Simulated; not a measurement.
**Mg on a Cd site in CdTe**

All numbers are calculated (PBE, no spin polarisation, no spin-orbit coupling; PAW set soft_2, 420 eV, k-mesh 2×2×2), not measured.

The relaxed host crystal (Kohn–Sham gap 0.58 eV):

```xyz
2
Lattice="0.0000 3.3100 3.3100 3.3100 0.0000 3.3100 3.3100 3.3100 0.0000" Properties=species:S:1:pos:R:3 pbc="T T T"
Cd    0.0000    0.0000    0.0000
Te    1.6550    1.6550    1.6550
```

Supercell of 54 atoms, rows of the matrix [[-3,0,0],[0,0,-3],[0,-3,0]] times the cell vectors; Mg on a Cd site at (0.000, 0.000, 0.000) in fractions of the cell above. Atoms are relaxed at the host's cell.

How does the lattice relax around the defect, and where do the electrons go?

Distances from the Mg atom (Å), by shell of the perfect crystal:

```
shell  perfect crystal  relaxed, charge 0
 4 Te             2.87               2.83
12 Cd             4.68               4.67
12 Te             5.49               5.49
```

| charge | gap of the cell on the mesh (eV) | carriers |
| --- | --- | --- |
| 0 | 0.63 | none in the bands |

On this mesh the host's own supercell has a gap of 0.58 eV.

Formation energy of the neutral defect: -0.82 eV, taking atoms from and to the elements' standard states (no corrections for gases), so it belongs to those chemical potentials alone.

A negative value doesn't mean that the atoms enter by themselves: with the elements as reservoirs, compounds of them would form first.

Relaxed cell at charge 0:

```
CdTe Mg_Cd charge 0
1.0
     0.0000   -9.9301   -9.9301
    -9.9301   -9.9301    0.0000
    -9.9301    0.0000   -9.9301
Mg Cd Te
1 26 27
Direct
  0.6667 0.6667 0.6667
  0.6665 0.3340 0.6665
  0.6665 0.9997 0.6665
  0.6665 0.6665 0.3340
  0.6666 0.3334 0.3334
  0.6665 0.9997 0.3340
  0.6665 0.6665 0.9997
  0.6665 0.3340 0.9997
  0.6667 0.0000 0.0000
  0.3340 0.6665 0.6665
  0.3334 0.3334 0.6666
  0.3340 0.9997 0.6665
  0.3334 0.6666 0.3334
  0.3334 0.3334 0.3334
  0.3333 0.0000 0.3333
  0.3340 0.6665 0.9997
  0.3333 0.3333 0.0000
  0.3333 0.0000 0.0000
  0.9997 0.6665 0.6665
  0.9997 0.3340 0.6665
  0.0000 0.0000 0.6667
  0.9997 0.6665 0.3340
  0.0000 0.3333 0.3333
  0.0000 0.0000 0.3333
  0.0000 0.6667 0.0000
  0.0000 0.3333 0.0000
  0.0000 0.0000 0.0000
  0.5844 0.5844 0.5844
  0.5834 0.2499 0.5834
  0.5844 0.9133 0.5844
  0.5834 0.5834 0.2499
  0.5834 0.2499 0.2499
  0.5833 0.9167 0.2500
  0.5844 0.5844 0.9133
  0.5833 0.2500 0.9167
  0.5833 0.9167 0.9167
  0.2499 0.5834 0.5834
  0.2499 0.2499 0.5834
  0.2500 0.9167 0.5833
  0.2499 0.5834 0.2499
  0.2500 0.2500 0.2500
  0.2500 0.9167 0.2500
  0.2500 0.5833 0.9167
  0.2500 0.2500 0.9167
  0.2500 0.9167 0.9167
  0.9133 0.5844 0.5844
  0.9167 0.2500 0.5833
  0.9167 0.9167 0.5833
  0.9167 0.5833 0.2500
  0.9167 0.2500 0.2500
  0.9167 0.9167 0.2500
  0.9167 0.5833 0.9167
  0.9167 0.2500 0.9167
  0.9167 0.9167 0.9167
```

Caveats: semilocal functionals make gaps too small, which shifts levels too; small supercell, so energies and levels can be off by tenths of an eV; the atoms kept the symmetry of the start, so a distorted state could lie lower.

Timing: 4 of the runs behind this (inputs of 2 to 54 atoms) needed 1.4 s to 2.8 min of wall time each, on 8 threads of Arm Neoverse V2. For example: PBE cell relaxation (2 atoms), 1.7 s; PBE single point (54 atoms), 37 s; PBE relaxation (54 atoms), 2.8 min. Launch command: `dft run input.yaml --threads 8 --pin off --max-ram 16384MiB --backend cpu --events-out ev --progress --plain --runs-dir out`. This isn't a like-for-like benchmark. The machines were shared, so the times are rough. The program was a development build.
